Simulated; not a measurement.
Runs of the program on NbPd2. Symmetry: Immm, No. 71, orthorhombic system. The conventional cell has a = 2.835 Å, b = 3.945 Å, c = 8.441 Å, α = 90.00°, β = 90.00°, γ = 90.00°. Pd (site symmetry mm2) has 5 Nb at 2.81 Å and 7 Pd at 2.81 to 2.84 Å as nearest neighbours. Around Nb (site symmetry mmm) lie 10 Pd at 2.81 Å and 2 Nb at 2.84 Å. The cell comes from a database or a generator and needn't be the stable form of this composition.

| level | cutoff (eV) | gap on the mesh (eV) | pressure (GPa) | relaxed volume (Å³/atom) |
| --- | --- | --- | --- | --- |
| revPBE | 420 | none | 0.0 | (b) |
| PBEsol | 420 | none | 0.0 | 15.26 |
| r2SCAN | 500 | none | 0.0 | (a) |
| LDA | 420 | none | 0.0 | 14.91 |
| RPBE | 420 | none | 0.0 | 16.23 |

Alike in all rows: task relaxation of cell and atoms; potentials or basis built-in PAW; no spin polarisation; cell relaxed; k mesh 11 × 11 × 11; smearing fermi-dirac 0.05 eV.

**Question.** Fill in the values left out.

**Answer.** (a) 15.58; (b) 16.13.

Caveats: the plane-wave basis is chosen anew once the cell has moved, so the energies of steps on either side of that aren't comparable; the PAW data sets come from PBE, with cores solved anew for the run's functional, which leaves a small shift of forces and pressure.

A k mesh can miss the band edges, and the runs leave out spin-orbit coupling on Nb, Pd.

A gap of «none» marks a metal or a gap under the smearing width.

Wall times with 3 atoms in the input: revPBE cell relaxation, 38 s; LDA cell relaxation, 43 s; RPBE cell relaxation, 45 s; PBEsol cell relaxation, 50 s; r2SCAN cell relaxation, 76 s. They ran on 2 threads of Arm Neoverse V2. This isn't a like-for-like benchmark. The hosts were shared, so the times are rough. The program was a development build.
